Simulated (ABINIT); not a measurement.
The system is CaF2 (Fluorite).

```
CELL_PARAMETERS angstrom
0.00000 2.73100 2.73100
2.73100 0.00000 2.73100
2.73100 2.73100 0.00000
ATOMIC_POSITIONS crystal
Ca 0.00000 0.00000 0.00000
F 0.75000 0.75000 0.75000
F 0.25000 0.25000 0.25000
```

Base run:

```yaml
Program: ABINIT 10.8.3 (patched build)
Functional: LDA
Potentials_or_basis: PseudoDojo NC SR LDA v0.4.1 standard
Cutoff: 952 eV
k_mesh: 6 × 6 × 6
Occupations: fermi-dirac, width 0.05 eV
Spin: no spin polarisation
```

Its results: band gap on the k mesh 6.95 eV, indirect (least direct gap 7.21 eV).

**Question.** The run is repeated on the same cell with these changes: functional from LDA to PBE; potentials or basis from PseudoDojo NC SR LDA v0.4.1 standard to unnamed-code PAW PBE default generated set, frozen core; cutoff from 952 eV to 435 eV. What comes out?

**Answer.** Band gap on the k mesh 7.30 eV, indirect (least direct gap 7.56 eV).

A k mesh can miss the band edges.

Wall time of the runs with 3 atoms in the input: PBE single point, 37 s; LDA single point, 45 s. They ran on one thread of Intel Xeon Platinum 8175M (Skylake/Cascade Lake). This isn't a like-for-like benchmark. The hosts were shared with other jobs, which can slow a run.
